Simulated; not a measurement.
**Magnetic orders of KCrF$_{3}$**

Method: DFT PBE+U, scalar-relativistic, plane waves, PAW.

```yaml
crystal:
  lattice:
    - [-3.02615, 3.02615, 4.01098]
    - [3.02615, -3.02615, 4.01098]
    - [3.02615, 3.02615, -4.01098]
  atoms:
    - { symbol: K, position: [0.25000, 0.25000, 0.00000] }
    - { symbol: K, position: [0.75000, 0.75000, 0.00000] }
    - { symbol: Cr, position: [0.50000, 0.00000, 0.50000] }
    - { symbol: Cr, position: [0.00000, 0.50000, 0.50000] }
    - { symbol: F, position: [0.75000, 0.25000, 0.50000] }
    - { symbol: F, position: [0.25000, 0.75000, 0.50000] }
    - { symbol: F, position: [0.73200, 0.23200, 0.96400] }
    - { symbol: F, position: [0.23200, 0.26800, 0.50000] }
    - { symbol: F, position: [0.26800, 0.76800, 0.03600] }
    - { symbol: F, position: [0.76800, 0.73200, 0.50000] }
```

```json
{
 "plane-wave cutoff": "420 eV",
 "Γ-centred k-mesh": "8×8×8",
 "occupation rule": "Gaussian smearing, 0.05 eV",
 "U_eff on Löwdin-orthogonalised atomic d orbitals": "Cr 2 eV",
 "list of starting moments (μB, in atom order)": "0 0 3 3 0 0 0 0 0 0",
 "check for lower electronic states after the SCF": "on"
}
```

All runs keep this geometry, which isn't relaxed for the lowest state (largest force there 0.106 eV/Å, pressure 3.0 GPa) and needn't be a stable compound; relaxing each order can shift differences of a few meV. Signs run over the atoms with starting moments. Site moments are spin moments in atom-centred spheres that scale with the neighbour distance. The states are those that the runs reached from these starts; a lower one can exist.

Task: Starts tried: ferromagnetic; antiferromagnetic in the cell, signs +-. Which state comes out lowest, and what are the moments?

Result: The lowest state is ferromagnetic, reached from the start “ferromagnetic”, with site moments (μB) Cr +3.09 (×2).

```csv
start,ends,energy above lowest (meV/atom),site moments (μB),gap on mesh (eV),P (GPa)
ferromagnetic,ferromagnetic,0.00,Cr +3.09 (×2),0.99,3.0
"antiferromagnetic in the cell, signs +-",antiferromagnetic,7.11,"Cr +3.06, Cr -3.06",1.89,3.0
```

Cost: 2 runs of about 11 core-minutes in all, on Intel Xeon Processor @ 2.50GHz (Skylake/Cascade Lake) (shared hosts).